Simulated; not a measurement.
**Trial inputs on SrTl**

All trials start from this input:

```yaml
crystal:
  lattice:
    - [4.032, 0.0, 0.0]
    - [0.0, 4.032, 0.0]
    - [0.0, 0.0, 4.032]
  atoms:
    - { symbol: Sr, position: [0.0, 0.0, 0.0] }
    - { symbol: Tl, position: [0.5, 0.5, 0.5] }
basis:
  ecutwfc: 420
kpoints:
  mp_grid: { grid: [4, 4, 4] }
hamiltonian:
  xc: pbe
scf:
  occupations: { method: gaussian, width: 0.1 }
output:
  forces: true
  stress: true
  eigenvalues: true
```

Command:

```bash
dft run input.yaml --threads 1 --pin off --max-ram 1331MiB --backend cpu --events-out ev --progress --plain --runs-dir out
```

The run converges in 6 SCF iterations on 10 irreducible k-points: pressure 1.44 GPa, no gap.

The inputs are trials, many of them unsound on purpose. Their numbers show the effect of the settings and aren't properties of the material. Each trial's input is given as a difference from the reference's; energies are extrapolated to zero smearing where there is one, and pressure is positive in compression.

Trial 1:

```diff
 basis:
-  ecutwfc: 420
+  ecutwfc: "29 Ry"
 hamiltonian:
-  xc: pbe
+  xc: lda
 scf:
+  n_extra_bands: 2
```

How does this run end?

The run converges in 6 SCF iterations on 10 irreducible k-points: pressure -1.93 GPa, no gap. It warns that the cutoff lies under the recommended one, 420 eV for these potentials.

Trial 2:

```diff
 basis:
-  ecutwfc: 420
+  ecutwfc: "10 Ha"
 hamiltonian:
-  xc: pbe
+  xc: blyp
 scf:
+  max_iter: 100
 output:
+  dos: {}
```

How does this run end?

The run converges in 7 SCF iterations on 10 irreducible k-points: pressure 3.24 GPa, no gap. It warns that the cutoff lies under the recommended one, 420 eV for these potentials.

Trial 3:

```diff
-basis:
-  ecutwfc: 420
+basis: {}
 hamiltonian:
+  pseudopotentials: { kind: nc }
```

What happens?

The run converges in 8 SCF iterations on 10 irreducible k-points: at 925 eV, the cutoff that these potentials take when none is typed, pressure 1.47 GPa, no gap.

Trial 4:

```diff
 basis:
+  ecutrho_ratio: 10
 hamiltonian:
-  xc: pbe
+  xc: pbesol
 scf:
+  n_extra_bands: 1
```

What does the program give?

The run converges in 6 SCF iterations on 10 irreducible k-points: pressure -0.50 GPa, no gap.

Trial 5 (volume scaled):

```diff
 crystal:
   lattice:
-    - [4.032, 0.0, 0.0]
-    - [0.0, 4.032, 0.0]
-    - [0.0, 0.0, 4.032]
+    - [4.2486322759, 0.0, 0.0]
+    - [0.0, 4.2486322759, 0.0]
+    - [0.0, 0.0, 4.2486322759]
 basis:
-  ecutwfc: 420
+  ecutwfc: "21 Ha"
 scf:
+  mixing: { globalisation: backtrack }
+  initial_density: { chi_scale: 0, normalization: atom }
+  max_iter: 79
```

How does this run end?

The run converges in 8 SCF iterations on 10 irreducible k-points: energy 0.85 meV per atom below the reference, pressure -1.20 GPa, no gap.

Trial 6:

```diff
 hamiltonian:
-  xc: pbe
+  xc: tpss
 scf:
-  occupations: { method: gaussian, width: 0.1 }
+  occupations: { method: methfessel_paxton, width: 0.017 }
+  max_iter: 59
```

How does this run end?

The program refuses the input:

```text
Error: YAML parse error: error: line 14 column 7: hamiltonian.xc: unknown variant `tpss`, expected one of `lda`, `lda-pw`, `pw92`, `pbe`, `pbesol`, `rpbe`, `revpbe`, `blyp`, `pbe0`, `revpbe0`, `b3lyp`, `b3lyp5`, `hse06`, `wpbeh`, `hiss`, `lc_wpbe`, `cam_b3lyp`, `hf`, `r2scan` …
```

Next try, with these keys changed back:

```diff
 hamiltonian:
-  xc: tpss
+  xc: pbe
```

The run converges in 6 SCF iterations on 10 irreducible k-points: energy 1.54 meV per atom above the reference, pressure 1.04 GPa, no gap.

Trial 7:

```diff
+relax:
+  adjacent_minimum: "off"
+  f_tol: 0.02
+  max_steps: 10
```

What does the program give?

The relaxation ends after 1 step and 6 SCF iterations, 0.00 meV per atom in free energy under its start, at 32.77 Å³/atom: the reference's energy to 0.01 meV per atom, pressure 1.44 GPa, no gap. It warns that the SCF threshold is loose for the stress.

Trial 8:

```diff
 hamiltonian:
-  xc: pbe
+  xc: blyp
 output:
+  dos: {}
```

How does this run end?

The run converges in 6 SCF iterations on 10 irreducible k-points: pressure 3.15 GPa, no gap.

Wall-clock times with 2 atoms in the input, where recorded: LDA single point, 3 s; BLYP single point (2 runs), 3.1 s each; PBE relaxation, 4.1 s; PBEsol single point, 4.2 s; PBE single point (4 runs), 3.1 to 7.2 s each. They ran on one thread (processor not recorded). The times give a sense of scale, and aren't a controlled comparison. The program was a development build.
